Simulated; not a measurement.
Runs of the program on V. The structure is hexagonal, space group P6_3/mmc (No. 194). The conventional cell has a = 2.604 Å, b = 2.604 Å, c = 4.723 Å, α = 90.00°, β = 90.00°, γ = 120.00°. Around V (site symmetry -6m2) lie 12 V at 2.60 to 2.80 Å. This isn't the form of V at room conditions, which is bcc.

```tsv
task	level	spin	U	cutoff (eV)	basis error allowed	gap on the mesh (eV)	pressure (GPa)	moment (μB)	V0 of scaled cells (Å³/atom)	B0 (GPa)
equation of state	r2SCAN	collinear, ferromagnetic start	-	-	0.001 eV/atom	-	-	-	13.61	183
equation of state	PBEsol	collinear, ferromagnetic start	-	-	0.001 eV/atom	-	-	-	13.30	188
equation of state	PBEsol	collinear, ferromagnetic start	-	-	0.0005 eV/atom	-	-	-	13.30	188
band structure	PBEsol	collinear, ferromagnetic start	-	262	0.001 eV/atom	-	-7.2	0.00	-	-
band structure	LDA	collinear, ferromagnetic start	-	261	0.001 eV/atom	-	-12.9	0.00	-	-
band structure	r2SCAN	collinear, ferromagnetic start	-	262	0.001 eV/atom	-	(b)	0.00	-	-
density of states	PBEsol+U	collinear, ferromagnetic start	V d U = 2 eV	262	0.001 eV/atom	none	(a)	1.29	-	-
single point	PBEsol	collinear, ferrimagnetic start	-	262	0.001 eV/atom	none	-7.2	0.00	-	-
```

Alike in all rows: potentials or basis all-electron LAPW, scalar-relativistic; cell as given; k mesh 12 × 12 × 6; smearing fermi-dirac 0.05 eV.

Estimate the missing entries.

(a) -2.8; (b) -3.2.

Caveats: the cell was scaled at fixed shape and fractional positions, which overstates the stiffness of a crystal with free parameters, most of all of layers and chains (some runs); the magnetic state may not be the lowest (some runs); U is the effective U less J, on atomic orbitals that reach past the spheres (some runs); the U is typed as a test and isn't derived for this compound (some runs).

A k mesh can miss the band edges.

A gap of «none» marks a metal or a gap under the smearing width.

Not every run made on this cell is shown here.

Time and hardware: 8 timed runs behind this (inputs of 2 atoms) took 17 s to 4.6 min of wall time each (median 48 s), on 2 threads of various AMD EPYC and Arm Neoverse processors. Of these: r2SCAN band structure, 17 s; LDA band structure, 20 s; PBEsol band structure, 20 s; PBEsol single point, 68 s; PBEsol equation of state (2 runs), 1.9 min each; r2SCAN equation of state, 4.6 min. The times give a sense of scale, and aren't a controlled comparison. The hosts were shared, and the program was a development build.
